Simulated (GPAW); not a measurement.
# Ta2O5 (P2/m) in GPAW: single point with r2SCAN+U

Aim: the single point of Ta2O5 with r2SCAN+U.

Everything below comes from runs of GPAW 26.7.0. Logs are shortened: lines on timing, memory, paths and dates and some standing lists are left out, and cuts for length are marked. The log counts tension as positive stress, the text compression.

**1. The structure**

Symmetry: P2/m, No. 10, monoclinic system. Conventional cell: a = 3.841 Å, b = 3.863 Å, c = 6.778 Å, α = 90.00°, β = 105.57°, γ = 90.00°. Ta (site symmetry m) has 5 O at 1.90 to 2.00 Å as nearest neighbours. Around O (site symmetry 2/m) lie 2 Ta at 1.90 Å. Around O (site symmetry m) lie 3 Ta at 1.98 to 2.21 Å. Around O (site symmetry m) lie 2 Ta at 1.93 Å.

The cell comes from a database or a generator and needn't be the stable form of this composition.

**2. Single point, r2SCAN+U**

Input file run.py:

```python
from ase.dft.bandgap import bandgap
from ase.io import read, write
from ase.units import GPa
from gpaw import GPAW, PW

atoms = read('Ta2O5.cif')

calc = GPAW(mode=PW(600),
            xc='MGGA_X_R2SCAN+MGGA_C_R2SCAN',
            kpts={'size': (5, 5, 3), 'gamma': True},
            occupations={'name': 'fermi-dirac', 'width': 0.05},
            setups={'Ta': ':d,4.5'},
            nbands=49,
            maxiter=120,
            txt='gpaw.txt')
atoms.calc = calc
energy = atoms.get_potential_energy()
forces = atoms.get_forces()
stress = atoms.get_stress()
calc.write('gs.gpw')
write('result.traj', atoms)
print(f'Energy: {energy:.6f} eV')
print('Forces (eV/A):')
print(forces.round(4))
print('Stress (GPa):', (stress / GPa).round(3))
print('Fermi level:', round(calc.get_fermi_level(), 4), 'eV')
print(f'Gap: {bandgap(calc)[0]:.4f} eV, direct: {bandgap(calc, direct=True)[0]:.4f} eV')
```

Input file Ta2O5.cif:

```cif
data_Ta2O5
_cell_length_a 3.84140801
_cell_length_b 3.86271575
_cell_length_c 6.77759999
_cell_angle_alpha 90.00000000
_cell_angle_beta 105.56762562
_cell_angle_gamma 90.00000000
_space_group_name_H-M_alt 'P1'
_space_group_name_Hall 'P 1'
_space_group_IT_number 1
loop_
_space_group_symop_operation_xyz
'x,y,z'
loop_
_atom_site_label
_atom_site_type_symbol
_atom_site_symmetry_multiplicity
_atom_site_Wyckoff_symbol
_atom_site_fract_x
_atom_site_fract_y
_atom_site_fract_z
_atom_site_occupancy
Ta1 Ta 1 a 0.3504692700 0.0000000000 0.2086854700 1
Ta2 Ta 1 a 0.6495307300 0.0000000000 0.7913145300 1
O1 O 1 a 0.5000000000 0.0000000000 0.5000000000 1
O2 O 1 a 0.8102394300 0.0000000000 0.1293787500 1
O3 O 1 a 0.1897605700 0.0000000000 0.8706212500 1
O4 O 1 a 0.3378757000 0.5000000000 0.2016707100 1
O5 O 1 a 0.6621243000 0.5000000000 0.7983292900 1
```

Potentials or basis: GPAW PAW data sets (gpaw-data 1.2.1), pw.

Launch:

```console
> OMP_NUM_THREADS=1 python run.py
```

gpaw.txt:

```text
__  _  _
 | _ |_)|_||  |
 |__||  | ||/\| - 26.7.0

Input parameters:
  mode=PW(ecut=600.0),
  kpts=MonkhorstPack(size=(5, 5, 3), gamma=True),
  maxiter=120,
  nbands=49,
  occupations=Occupations(name='fermi-dirac', width=0.05),
  setups={'Ta': ':d,4.5'},
  xc=XC(name='MGGA_X_R2SCAN+MGGA_C_R2SCAN')

Diagonalizing LCAO Hamiltonian
Converting LCAO to pw mode

             O
       O
            Ta

            O
             O

            Ta  O

Atoms  # Å, Bohr magnetons
|   | symbol |         x |        y |        z |    initial magnetic moments |
|---|--------|-----------|----------|----------|-----------------------------|
| 0 |     Ta |  0.966709 | 0.000000 | 1.362499 | ( 0.0000,  0.0000,  0.0000) |
| 1 |     Ta |  1.055757 | 0.000000 | 5.166460 | ( 0.0000,  0.0000,  0.0000) |
| 2 |      O |  1.011233 | 0.000000 | 3.264480 | ( 0.0000,  0.0000,  0.0000) |
| 3 |      O |  2.877128 | 0.000000 | 0.844709 | ( 0.0000,  0.0000,  0.0000) |
| 4 |      O | -0.854662 | 0.000000 | 5.684251 | ( 0.0000,  0.0000,  0.0000) |
| 5 |      O |  0.931091 | 1.931358 | 1.316700 | ( 0.0000,  0.0000,  0.0000) |
| 6 |      O |  1.091375 | 1.931358 | 5.212260 | ( 0.0000,  0.0000,  0.0000) |

Unit cell  # Å
| periodic |         x |        y |        z |  lengths |     angles |
|----------|-----------|----------|----------|----------|------------|
|      yes |  3.841408 | 0.000000 | 0.000000 | 3.841408 |  90.000000 |
|      yes |  0.000000 | 3.862716 | 0.000000 | 3.862716 | 105.567626 |
|      yes | -1.818942 | 0.000000 | 6.528959 | 6.777600 |  90.000000 |

Number of symmetries: 4
Symmetry operations  # r_c * U_cc + t_c -> r_c
|   | kind |            matrix            |
|---|------|------------------------------|
| 0 |  E   |  1, 0, 0,  0, 1, 0,  0, 0, 1 |
| 1 |  σ   |  1, 0, 0,  0,-1, 0,  0, 0, 1 |
| 2 |  C2  | -1, 0, 0,  0, 1, 0,  0, 0,-1 |
| 3 |  i   | -1, 0, 0,  0,-1, 0,  0, 0,-1 |

BZ-sampling:
  Number of BZ points: 75
  Number of IBZ points: 24

  Monkhorst-Pack size: [5, 5, 3]
  Monkhorst-Pack shift: [0, 0, 0]

K-points  # in reciprocal-cell coordinates
|     |                                coordinates |     weight |
|-----|--------------------------------------------|------------|
|   0 | (  0.00000000,   0.00000000,   0.00000000) | 0.01333333 |
|   1 | (  0.00000000,   0.00000000,   0.33333333) | 0.02666667 |
|   2 | (  0.00000000,   0.20000000,   0.00000000) | 0.02666667 |
|   3 | (  0.00000000,   0.20000000,   0.33333333) | 0.05333333 |
|   4 | (  0.00000000,   0.40000000,   0.00000000) | 0.02666667 |
|   5 | (  0.00000000,   0.40000000,   0.33333333) | 0.05333333 |
|   6 | (  0.20000000,   0.00000000,  -0.33333333) | 0.02666667 |
|   7 | (  0.20000000,   0.00000000,   0.00000000) | 0.02666667 |
|   8 | (  0.20000000,   0.00000000,   0.33333333) | 0.02666667 |
|   9 | (  0.20000000,   0.20000000,  -0.33333333) | 0.05333333 |
| ... |                                            |            |
|  23 | (  0.40000000,   0.40000000,   0.33333333) | 0.05333333 |

Plane wave coefficients: 3254
Cutoff: 600.0 eV

Spin-components: 1 (collinear spins)
Bands:           49
Projectors:      37
Spin-degeneracy: 2
Datatype:        complex128

Parallelization:
  kpt:    1
  domain: 1
  band:   1

Density:
  Valence electrons: 56.0
  Components: 1
  Grid points: [24 24 40]
  Charge: 0.0  # |e|

Potential:
  Grid points: [24 24 40]

species:
  Ta:
    name:    Tantalum
    Z:       73.0
    valence: 13
    core:    60
    charge:  0.0  # [|e|]
    Hubbard: {U: 4.5,  # eV
              l: 2,
              scale: True}
    compensation charges:
      type: gauss
      rc: 0.42  # [Å]
      lmax: 2
    cutoffs:
      filter: 2.36  # [Å]
      core: 3.45  # [Å]
    projectors
    | kind |    occ | energy [eV] | rcut [Å] |
    |------|--------|-------------|----------|
    |   5s |  2.000 |     -72.790 |    1.365 |
    |   6s |  2.000 |      -5.429 |    1.365 |
    |   5p |  6.000 |     -39.427 |    1.349 |
    |   6p |  0.000 |      -1.396 |    1.349 |
    |   5d |  3.000 |      -3.603 |    1.307 |
    |    d |        |      23.609 |    1.307 |

    Using partial waves for Ta as LCAO basis

  O:
    name:    Oxygen
    Z:       8.0
    valence: 6
    core:    2
    charge:  0.0  # [|e|]
    compensation charges:
      type: gauss
      rc: 0.21  # [Å]
      lmax: 2
    cutoffs:
      filter: 1.17  # [Å]
      core: 0.83  # [Å]
    projectors
    | kind |    occ | energy [eV] | rcut [Å] |
    |------|--------|-------------|----------|
    |   2s |  2.000 |     -23.961 |    0.688 |
    |   2p |  4.000 |      -9.029 |    0.598 |
    |    s |        |       3.251 |    0.688 |
    |    p |        |      18.182 |    0.598 |
    |    d |        |       0.000 |    0.619 |

    Using partial waves for O as LCAO basis

Reference energy: -858549.144308  # eV

eigensolver:
  PPCG
  Converge bands: occupied
  niter=2

density mixing:
  MSR1-Mixer
  Pratt-step length: 0.05
  Maximum mixing coefficient: 0.75
  Old densities: 10
  SVD Regularization: 0.005
  Good broyden scale: 1.0
  Trust region scale: 1.0
  Backstep threshold: 4.0
  History deletion threshold: 6.0
  Fourier metric: weight=20.0, sigma=0.015

occupation numbers:
  Fermi-Dirac:
    width: 0.0500  # eV

poisson solver:
  ecut: 4800.0  # eV

xc functional:
  name: MGGA_X_R2SCAN+MGGA_C_R2SCAN with 2 nearest neighbor stencil

convergence criteria:
- Maximum [total energy] change in last 3 cyles: 0.0005 eV / valence electron
- Maximum integral of absolute [dens]ity change: 0.0001 electrons / valence electron
- Maximum integral of absolute [eigenst]ate change: 4e-08 eV^2 / valence electron
maximum number of iterations: 120

SCF iterations
|iter     | |      energy | eigst |  dens |
|---------|-|-------------|-------|-------|
|iter:   1| | -120.894318 | +0.18 |       |
|iter:   2| |  -97.360123 | -1.23 | -0.75 |
|iter:   3| |  -90.210959 | -0.39 | -0.79 |
|iter:   4| |  -89.917489 | -1.34 | -1.29 |
|iter:   5| |  -90.021625 | -2.40 | -1.66 |
|iter:   6| |  -90.019948 | -3.04 | -2.08 |
|iter:   7| |  -90.023431c| -3.96 | -2.56 |
|iter:   8| |  -90.024137c| -4.60 | -2.86 |
|iter:   9| |  -90.024225c| -5.58 | -3.43 |
|iter:  10| |  -90.024269c| -6.09 | -3.67 |
|iter:  11| |  -90.024270c| -7.37 | -4.32c|
|iter:  12| |  -90.024270c| -8.26c| -4.87c|

Converged in 12 steps
Energy contributions relative to reference atoms: (reference = -858549.144308)

Energy contributions:
  Kinetic:          61.569328
  Coulomb:         -71.971275
  Zero:              0.936307
  External:          0.000000
  Xc:              -80.558630
  Entropy:           0.000000
  Spinorbit:         0.000000
  ----------------------------
  Free energy:     -90.024270
  Extrapolated:    -90.024270

dipole moment: (-0.000002, -60.548979, -0.000005)  # |e|*Ang

Fermi level: 5.651
Eigenvalues  # (at kpt = [0.000, 0.000, 0.000])
| band index |      eig [eV] | occ [0-2] |
|------------|---------------|-----------|
|          0 |       -66.834 |     2.000 |
|        ... |               |           |
|         20 |         1.503 |     2.000 |
|         21 |         1.838 |     2.000 |
|         22 |         2.285 |     2.000 |
|         23 |         2.696 |     2.000 |
|         24 |         2.762 |     2.000 |
|         25 |         2.988 |     2.000 |
[... 8 lines left out ...]
|         34 |        11.109 |     0.000 |
|         35 |        11.382 |     0.000 |
|        ... |               |           |
|         48 |        21.107 |     0.000 |

Gap: 3.803 eV
Transition (v -> c):
  (s=0, k=21, n=27, [0.40, 0.40, -0.33]) -> (s=0, k=1, n=28, [0.00, 0.00, 0.33])
Direct/indirect transitions are different
Direct gap: 4.347 eV
Transition at: (s=0, k=0, n=27, [0.00, 0.00, 0.00])

Forces  # eV/Ang
|        x |       y |        z |
|----------|---------|----------|
| -0.07653 | 0.00000 | -0.45072 |  # Ta   0
|  0.07653 | 0.00000 |  0.45072 |  # Ta   1
|  0.00000 | 0.00000 |  0.00000 |  # O    2
|  0.06339 | 0.00000 | -0.14256 |  # O    3
| -0.06339 | 0.00000 |  0.14256 |  # O    4
|  0.04096 | 0.00000 |  0.00709 |  # O    5
| -0.04096 | 0.00000 | -0.00709 |  # O    6

Stress tensor  # eV/Ang^3
|         x |        y |        z |
|-----------|----------|----------|
| -0.015932 | 0.000000 | 0.000844 |
|  0.000000 | 0.002228 | 0.000000 |
|  0.000844 | 0.000000 | 0.003601 |

# Writing to gs.gpw (mode='')
```

Wall time 2 min (1 thread of Intel Xeon 6975P-C (Granite Rapids), shared host); peak memory 0.38 GiB.

Results:

```
Free energy            : -90.0243 eV
Pressure               : 0.5 GPa
Largest force          : 0.457 eV/Å
Band gap on the k mesh : 3.80 eV, indirect (least direct gap 4.35 eV)
```

Forces in eV/Å, atoms in the order of the input:
```
Ta  -0.077  0.000 -0.451
Ta   0.077  0.000  0.451
O    0.000  0.000  0.000
O    0.063  0.000 -0.143
O   -0.063  0.000  0.143
O    0.041  0.000  0.007
O   -0.041  0.000 -0.007
```

Levels at points of the mesh, in eV from the valence-band top:
```tsv
k point	band 24	band 25	band 26	band 27	band 28	band 29	band 30	band 31	band 32	band 33
(0.00, 0.00, 0.00)	-1.01	-0.94	-0.71	-0.68	-0.51	3.84	4.27	4.40	5.57	5.70
```

Caveat: the cutoff is short for stress and forces, so pressures can be off by a GPa or more; the PAW data sets were made with another functional, which shifts forces and pressure a little; spin-orbit coupling is left out, which moves the levels of the heavy elements; an odd mesh through Γ misses points on the zone boundary, where band edges often lie.
